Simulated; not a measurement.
Set up this calculation, as the native input.

```
Task                : projected density of states
Functional          : PBEsol
Potentials or basis : built-in PAW
Cutoff              : 420 eV (not typed: the program's choice for these potentials)
k mesh              : 10 × 10 × 10
Occupations         : fermi-dirac, width 0.05 eV
Spin                : no spin polarisation
Hubbard terms       : Ti d U = 2 eV
Hubbard projectors  : ortho-atomic (the default)
Double counting     : fll (the default)
```

Ti2CN:

```
Ti N C
1.0
     1.51362    0.87389    4.95553
    -1.51362    0.87389    4.95553
     0.00000   -1.74778    4.95553
Ti N C
2 1 1
Cartesian
  0.0000 0.0000 3.7280
  0.0000 0.0000 11.1385
  0.0000 0.0000 7.4333
  0.0000 0.0000 0.0000
```

The cell comes from a database or a generator and needn't be the stable form of this composition.

The input as run:

input.yaml

```yaml
crystal:
  lattice:
    - [1.5136240179, 0.8738912342, 4.9555283065]
    - [-1.5136240179, 0.8738912342, 4.9555283065]
    - [0.0, -1.7477824684, 4.9555283065]
  atoms:
    - { symbol: Ti, position: [0.25076658, 0.25076658, 0.25076658] }
    - { symbol: Ti, position: [0.74923342, 0.74923342, 0.74923342] }
    - { symbol: "N", position: [0.5, 0.5, 0.5] }
    - { symbol: C, position: [0.0, 0.0, 0.0] }
hamiltonian:
  xc: pbesol
  pseudopotentials: { kind: paw }
  hubbard: { sites: [{ species: Ti, l: d, u_eff: 2.0 }] }
kpoints:
  mp_grid: { grid: [10, 10, 10] }
scf:
  occupations: { method: fermi_dirac, width: 0.05 }
  n_extra_bands: 10
output:
  forces: true
  stress: true
  eigenvalues: true
  dos: { projected: true, de: 0.05, nscf_kmesh: { grid: [15, 15, 15] } }
  write_density: true
  write_potential: true
  elf: true
  volumetric_format: npy
```

Potentials or basis: built-in PAW.

Command:

```console
$ dft run input.yaml --threads 2 --pin off --max-ram 5632MiB --backend cpu --events-out ev --progress --plain --runs-dir out
```

Results of the run:

| Item | Value |
| --- | --- |
| Pressure | -4.0 GPa |
| Largest force | 0.046 eV/Å |
| Band gap on the k mesh | none (metal or under the smearing width) |
| Density of states at the Fermi level | 1.46 states/eV per cell |

Caveat: the pressure holds a Pulay correction of +0.4 GPa for the finite cutoff; U without spin polarisation on a metal has little footing; the PAW data sets come from PBE, with cores solved anew for the run's functional, which leaves a small shift of forces and pressure; the density of states is complete only up to the lowest level of the last band computed.

It took 11 s on 2 threads of Arm Neoverse V2 (shared host), peak memory 0.62 GiB.
